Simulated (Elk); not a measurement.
Crystal: Be2C.

```
CELL_PARAMETERS angstrom
0.00000 2.16500 2.16500
2.16500 0.00000 2.16500
2.16500 2.16500 0.00000
ATOMIC_POSITIONS crystal
C 0.00000 0.00000 0.00000
Be 0.75000 0.75000 0.75000
Be 0.25000 0.25000 0.25000
```

Base run:

```yaml
Program: Elk 11.2.3 (patched build)
Functional: TB-mBJ
Potentials_or_basis: APW+lo
rgkmax: 8
k_mesh: 11 × 11 × 11
Occupations: fermi-dirac, width 0.05 eV
Spin: no spin polarisation
```

Its results: band gap on the k mesh 1.89 eV, indirect (least direct gap 4.90 eV).

**Question.** The run is repeated on the same cell with these changes: functional from TB-mBJ to LDA. What comes out?

**Answer.** Band gap on the k mesh 1.28 eV, indirect (least direct gap 4.04 eV).

Caveats: the mesh misses the band edges, which the band path finds closer together; some core charge leaks from the spheres; this is a model potential without an energy functional, so only levels have meaning (some runs).

Wall-clock times with 3 atoms in the input: LDA band structure, 9.9 s; TB-mBJ band structure, 17 s. They ran on 4 threads of AMD EPYC 7R43 (Zen 3). Launch command: `OMP_NUM_THREADS=4 elk`. This isn't a like-for-like benchmark. The hosts were shared with other jobs.
